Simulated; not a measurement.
B13C2 — electric field gradients

The cell is a Materials Project structure (computed, not necessarily an observed phase), taken as it stands.

```
B C
1.0
     2.82436    1.63064    4.02916
    -2.82436    1.63064    4.02916
     0.00000   -3.26129    4.02916
B C
13 2
Cartesian
  0.0000 0.0000 6.0437
  1.3693 -0.7905 7.7576
  0.0000 1.5811 7.7576
  -1.3693 -0.7905 7.7576
  1.3693 0.7905 4.3298
  -1.3693 0.7905 4.3298
  0.0000 -1.5811 4.3298
  -0.8926 0.5154 1.3686
  0.0000 -1.0307 1.3686
  0.8926 0.5154 1.3686
  -0.8926 -0.5154 10.7189
  0.8926 -0.5154 10.7189
  0.0000 1.0307 10.7189
  0.0000 0.0000 7.4799
  0.0000 0.0000 4.6076
```

Atom numbers follow the list; atoms alike are taken as one site, whose name carries the number of the first.

Computed with an electronic-structure code: DFT, PBE, plane waves and PAW (field gradients read without the response of the frozen cores, which leaves them typically 4 to 6 % off), scalar-relativistic, 420 eV cutoff, Γ-centred 7×7×7 k-points, Fermi–Dirac smearing 0.05 eV.

V_zz is the principal component of the electric field gradient with the largest magnitude, η = (V_xx − V_yy)/V_zz and C_Q = eQV_zz/h. Directions are in the Cartesian axes of the cell vectors above, for the atom listed; none is given where the gradient is under 0.02 or η is above 0.95.

(1) What field gradients does the calculation give at each kind of site?

Answers

(1) 

```tsv
site	first atom	first shell	V_zz (10²¹ V/m²)	η	direction of V_zz (x, y, z)
B1	1	2 C at 1.44 Å, angle 180°	-5.63	0.00	0.00 0.00 1.00
B2	2	1 C at 1.61 Å, 5 B at 1.78–1.81 Å	-0.59	0.87	0.87 -0.50 0.04
B8	8	6 B at 1.76–1.81 Å	-0.64	0.04	0.73 -0.42 -0.55
C	14	4 B at 1.44–1.61 Å	-1.21	0.00	0.00 0.00 1.00
```

An axis of threefold or higher order runs through B1 and C, so V_zz lies along it and η is zero.

The largest force is 0.3 eV/Å, so the atoms aren't at the calculated equilibrium and relaxing them would move these values. With no gap above 0.1 eV, as in a metal, the gradients converge slowly in k; expect changes of a tenth or more on a denser mesh.

Hardware: 1 thread of AMD EPYC 9R14 (Zen 4) (x86_64; 16 cores open to the job, memory cap 3.0 GiB, no GPU), a shared host with a load of 0.1 a core. Wall time 7.5 s, CPU time 7.4 s, peak memory 0.5 GiB.
